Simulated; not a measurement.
# How far is PAW off for ThTeO?

```yaml
crystal:
  lattice:
    - [4.11800, 0.00000, 0.00000]
    - [0.00000, 4.11800, 0.00000]
    - [0.00000, 0.00000, 7.54900]
  atoms:
    - { symbol: Th, position: [0.00000, 0.50000, 0.18000] }
    - { symbol: Th, position: [0.50000, 0.00000, 0.82000] }
    - { symbol: Te, position: [0.00000, 0.50000, 0.63000] }
    - { symbol: Te, position: [0.50000, 0.00000, 0.37000] }
    - { symbol: O, position: [0.00000, 0.00000, 0.00000] }
    - { symbol: O, position: [0.50000, 0.50000, 0.00000] }
```

Atom numbers follow the list: Th1, Th2, Te3, Te4, O5, O6.

The geometry is COD entry 9009187, unchecked; take it as a test cell. It differs from other determinations.

No spin–orbit coupling, which matters for the heavy atoms here.

Levels of theory: DFT, PBE, PAW with the program's default frozen-core files, scalar-relativistic; DFT, PBE, all-electron PAW with datasets made for the crystal, scalar-relativistic; DFT, PBE, all-electron LAPW, scalar-relativistic.

For PAW: a Γ-centred 6×6×3 k mesh, Fermi–Dirac smearing of 0.01 eV, cutoff 420 eV, no spin polarisation. The crystal-made all-electron datasets (AE datasets) take a cutoff of 280 eV at this cell. LAPW targets a basis error of 1 meV/atom. The runs share mesh, smearing and spin set-up. Plane-wave (PAW) pressures include the program's estimate of the Pulay term.

Stress and pressure are positive in compression.

Levels count from the Fermi level.

| quantity | PAW | AE datasets | LAPW |
| --- | --- | --- | --- |
| pressure (GPa) | 1.04 | 1.07 | 1.07 |
| stress xx (GPa) | 1.32 | 1.36 | 1.36 |
| stress zz (GPa) | 0.46 | 0.48 | 0.48 |
| force on Th1, z (eV/Å) | -1.377 | -1.377 | -1.378 |
| force on Te3, z (eV/Å) | -0.078 | -0.078 | -0.078 |
| highest filled level at Z (eV) | -0.424 | -0.424 | -0.424 |
| lowest empty level at Z (eV) | 0.429 | 0.429 | 0.429 |
| highest filled level at Γ (eV) | -0.003 | -0.003 | -0.003 |
| lowest empty level at Γ (eV) | 1.059 | 1.063 | 1.063 |

Time and hardware: 3 timed runs behind this (inputs of 6 atoms) needed 25 to 81 s of wall time each, on 2 threads (processor not recorded). The program was a development build.
